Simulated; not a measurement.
## CsCrCl$_{3}$: single run

The command:

```bash
dft run input.yaml --threads 1 --pin off --max-ram 2560MiB --backend cpu --events-out ev --progress --plain --runs-dir out
```

Input:

```yaml
crystal:
  lattice:
    - [3.648976, 6.320212, 0.0]
    - [-3.648976, 6.320212, 0.0]
    - [0.0, 0.0, 6.259985]
  atoms:
    - { symbol: Cs, position: [0.3333, 0.3334, 0.75] }
    - { symbol: Cs, position: [0.6666, 0.6667, 0.25] }
    - { symbol: Cr, position: [0.0, 0.0, 0.0014] }
    - { symbol: Cr, position: [0.0, 0.0, 0.5014] }
    - { symbol: Cl, position: [0.1572, 0.6856, 0.2772] }
    - { symbol: Cl, position: [0.3144, 0.8428, 0.7772] }
    - { symbol: Cl, position: [0.1572, 0.1572, 0.2772] }
    - { symbol: Cl, position: [0.8428, 0.3144, 0.7772] }
    - { symbol: Cl, position: [0.6856, 0.1572, 0.2772] }
    - { symbol: Cl, position: [0.8428, 0.8428, 0.7772] }
  symmetry: { tolerance: 0.0003 }
kpoints:
  mp_grid: { grid: [3, 3, 3], shift: [0, 0, 0] }
magnetization:
  spin_polarized: false
scf:
  occupations: { method: gaussian, width: 0.1689 }
  n_extra_bands: 4
  mixing: { preconditioner: none }
hamiltonian:
  pseudopotentials: { kind: paw }
  xc: pbe
basis:
  ecutwfc: 420
output:
  forces: true
  stress: true
  eigenvalues: true
```

Origin of the cell: a database entry, scaled a little.

Output (shortened):

```
Warning: the atoms were moved onto the symmetric positions of the space group found under crystal.symmetry.tolerance 3.0e-4 (fractional; no operation is sought that the atoms, as they stand i […]
scf.n_extra_bands = 4 over 44 filled bands (N_el = 88.0): the run solves 48 bands
Pseudopotentials: kind: paw
Pseudopotential: Cs, paw, valence charge 9, recommended cutoff 420 eV (normal), Cs.paw
Pseudopotential: Cr, paw, valence charge 14, recommended cutoff 420 eV (normal), Cr.paw
Pseudopotential: Cl, paw, valence charge 7, recommended cutoff 420 eV (normal), Cl.paw
Functional definition: PBE
  exchange = pbe_x(kappa = kappa, mu = beta*pi^2/3)
  correlation = pbe_c(beta = beta)
Crystal: 10 atoms, lattice volume = 288.739 Å³
Basis set: ecut = 420 eV, 5613 PW (Γ), exchange–correlation on 100×100×90 points (8 copies of the dense FFT grid, shifted against one another)
Bands: 48, of which v1, the nominal top of the filled ones, is band 44 counted from 1 (43 counted from 0)
[… 9 lines left out …]
Initial density: superposition of atomic densities (neutral atoms: chi_scale 0, normalization atom), corrected by the library's trained network
Functional: x = pbe(κ = 0.804, μ = 0.219515), c = pbe(β = 0.066725)
SCF iter   1: F=—  HF=-24584.591580 eV  Δρ=3.08e-3  dr2=7.86e-3
SCF iter   2: F=—  HF=-24584.607585 eV  Δρ=2.06e-3  dr2=5.18e-3
SCF iter   3: F=—  HF=-24584.610188 eV  Δρ=1.25e-3  dr2=3.81e-3
SCF iter   4: F=—  HF=-24584.611950 eV  Δρ=1.13e-3  dr2=3.50e-3
SCF iter   5: F=—  HF=-24584.611818 eV  Δρ=4.06e-4  dr2=4.76e-4
SCF iter   6: F=—  HF=-24584.611785 eV  Δρ=7.64e-5  dr2=1.73e-5
SCF iter   7: F=—  HF=-24584.611678 eV  Δρ=6.94e-6  dr2=5.59e-8
SCF iter   8: F=-24584.611678 eV  HF=-24584.611678 eV  Δρ=1.38e-6  dr2=3.28e-9
SCF 1 converged in 8 iterations: F = -24584.611678 eV  dr2 = 3.28e-9
SCF converged after 8 iterations
Free energy (F): -24584.611678 eV
Harris-Foulkes:  -24584.611678 eV  (|F-HF|=7.11e-9)
Internal energy: -24584.298462 eV  (E = F + TS)
E sigma→0 (E₀):  -24584.455070 eV
Entropy (-TS):   -0.313217 eV (-31.322 meV/atom)
Fermi energy:    5.834920 eV
--- Per-component energies (eV) ---
  E_band       = -847.683711
  E_kinetic    = 1929.018660
  E_local      = -7860.495351  (includes V_loc(G=0)·N_el)
  E_nonlocal   = 395.302361
  E_hartree    = 3263.353864
  E_xc         = -1264.622951
  E_vxc        = -1332.973478  (∫ρ·V_xc dr)
  E_paw        = -16482.187728  (= ΣΔE_a)
  E_vpaw       = -505.247314  (= ΣTr[D̂ρ^β])
  E_aug_tail   = 0.001265  (compensation charges beyond the density's cutoff)
  E_ewald      = -4564.668582
  E_smearing   = -0.313217  (= −TS)
  Σ components = -24584.611678   (vs F -24584.611678, Δ=0.00e0)
--- Forces (eV/Å), atoms counted from 1 ---
  atom   1  Cs    -0.000000    -0.000000     0.045309
  atom   2  Cs    -0.000000     0.000000     0.045309
  atom   3  Cr    -0.000000    -0.000000     0.526034
  atom   4  Cr    -0.000000     0.000000     0.526034
  atom   5  Cl    -0.790643     0.456478    -0.190451
  atom   6  Cl    -0.790643    -0.456478    -0.190451
  atom   7  Cl     0.000000    -0.912956    -0.190451
  atom   8  Cl     0.790643    -0.456478    -0.190451
  atom   9  Cl     0.790643     0.456478    -0.190451
  atom  10  Cl    -0.000000     0.912956    -0.190451
  max |Σ_I F_I| component: 2.30e-5 eV/Å
--- Stress (GPa, compression-positive) ---
       -2.556028      -0.000000       0.000000
       -0.000000      -2.556028      -0.000000
        0.000000      -0.000000      -5.509052
  P = ⅓ Tr σ = -3.5404 GPa (-35.404 kbar)
```

Caveats: no spin polarisation, so a magnetic state may lie lower; the k mesh is coarse if the cell is a metal; wide smearing.

It ran for 7.9 s of wall time on 1 CPU thread(s) of a shared host, from the program's own first density.
